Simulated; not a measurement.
Runs of the program on LaTe. Symmetry: Fm-3m, No. 225, cubic system. The conventional cell has a = 6.436 Å, b = 6.436 Å, c = 6.436 Å, α = 90.00°, β = 90.00°, γ = 90.00°. Around La (site symmetry m-3m) lie 6 Te at 3.22 Å. Te (site symmetry m-3m) has 6 La at 3.22 Å as nearest neighbours.

| task | level | cell | smearing | gap on the mesh (eV) | pressure (GPa) | relaxed volume (Å³/atom) |
| --- | --- | --- | --- | --- | --- | --- |
| relaxation of cell and atoms | PBE+D3(BJ) | relaxed | fermi-dirac 0.05 eV | - | 0.0 | 32.85 |
| relaxation of cell and atoms | revPBE+D4 | relaxed | fermi-dirac 0.05 eV | none | 0.0 | (b) |
| relaxation of cell and atoms | PBEsol+D3(BJ) | relaxed | fermi-dirac 0.05 eV | - | 0.0 | (a) |
| relaxation of cell and atoms | PBE+D4 | relaxed | fermi-dirac 0.05 eV | none | 0.0 | 32.95 |
| single point | PBE | as given | gaussian 0.025 eV | none | 1.4 | - |
| single point | PBE | as given | gaussian 0.028 eV | none | 1.4 | - |
| relaxation of cell and atoms | revPBE+D3(BJ) | relaxed | fermi-dirac 0.05 eV | none | 0.0 | 32.38 |
| relaxation of cell and atoms | RPBE+D4 | relaxed | fermi-dirac 0.05 eV | - | 0.0 | 32.92 |

Alike in all rows: potentials or basis built-in PAW; no spin polarisation; k mesh 7 × 7 × 7; cutoff (eV) 420.

Estimate the missing entries.

(a) 31.35; (b) 32.96.

Caveats: the plane-wave basis is chosen anew once the cell has moved, so the energies of steps on either side of that aren't comparable (some runs); the PAW data sets come from PBE, with cores solved anew for the run's functional, which leaves a small shift of forces and pressure (some runs); pairwise dispersion overbinds metals, which lowers pressure and volume (some runs).

A k mesh can miss the band edges, and the runs leave out spin-orbit coupling on La, Te.

A gap of «none» marks a metal or a gap under the smearing width.

Wall times with 2 atoms in the input: PBE single point (2 runs), 0.7 to 0.88 s each; RPBE+D4 cell relaxation, 2 s; PBE+D4 cell relaxation, 2.3 s; revPBE+D4 cell relaxation, 2.5 s; PBEsol+D3(BJ) cell relaxation, 2.5 s; revPBE+D3(BJ) cell relaxation, 2.5 s; PBE+D3(BJ) cell relaxation, 3 s. They ran on 2 threads of Intel Xeon 6975P-C (Granite Rapids) or Intel Xeon Platinum 8488C (Sapphire Rapids). Each time covers all that its run computed. The hosts were shared, and the program was a development build.
